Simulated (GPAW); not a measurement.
Runs of GPAW 26.7.0 on CrB2. Symmetry: P6/mmm, No. 191, hexagonal system. Conventional cell: a = 2.970 Å, b = 2.970 Å, c = 3.070 Å, α = 90.00°, β = 90.00°, γ = 120.00°. Cr (site symmetry 6/mmm) has 12 B at 2.30 Å as nearest neighbours. Around B (site symmetry -6m2) lie 3 B at 1.71 Å. 

```tsv
task	level	potentials or basis	cell	k mesh	optimizer	fmax	max steps	convergence	gap on the mesh (eV)	pressure (GPa)	moment (μB)	relaxed volume (Å³/atom)
relaxation of cell and atoms	PBEsol+D4	PAW data sets generated in the run's folder for this functional, pw	relaxed	7 × 7 × 6	BFGS	0.02 eV/Å	60	density=1e-05 forces=0.0001	none	-0.1	0.87	(a)
relaxation of cell and atoms	PBEsol+D3(BJ)+ATM	PAW data sets generated in the run's folder for this functional, pw	relaxed	7 × 7 × 6	BFGS	0.02 eV/Å	60	density=1e-05 forces=0.0001	none	-0.1	0.88	7.37
relaxation of cell and atoms	PBEsol+D3	PAW data sets generated in the run's folder for this functional, pw	relaxed	7 × 7 × 6	BFGS	0.02 eV/Å	60	density=1e-05 forces=0.0001	none	-0.1	0.87	7.34
relaxation of cell and atoms	PBEsol+D3(BJ)	PAW data sets generated in the run's folder for this functional, pw	relaxed	7 × 7 × 6	BFGS	0.02 eV/Å	60	density=1e-05 forces=0.0001	none	-0.2	0.86	(b)
```

Alike in all rows: spin collinear, ferromagnetic start; cutoff (eV) 800; smearing fermi-dirac 0.05 eV.

Problem. Estimate the missing entries.

Solution. (a) 7.36; (b) 7.33.

Caveats: each step starts from the last one's moments, so a moment once lost doesn't come back; the real-space grid changes only in steps as the cell moves; a cell with one magnetic atom can't hold antiferromagnetic order, which such compounds often take; pairwise dispersion overbinds metals, which lowers pressure and volume.

A gap of «none» marks a metal or a gap under the smearing width.

Cost: 4 timed runs behind this (inputs of 3 atoms) took 2.4 to 5 min of wall time each, on one thread of Arm Neoverse V2. Of these: PBEsol+D3 cell relaxation, 2.4 min; PBEsol+D3(BJ) cell relaxation, 2.4 min; PBEsol+D4 cell relaxation, 5 min. The times give a sense of scale, and aren't a controlled comparison. The hosts were shared, so the times are rough.
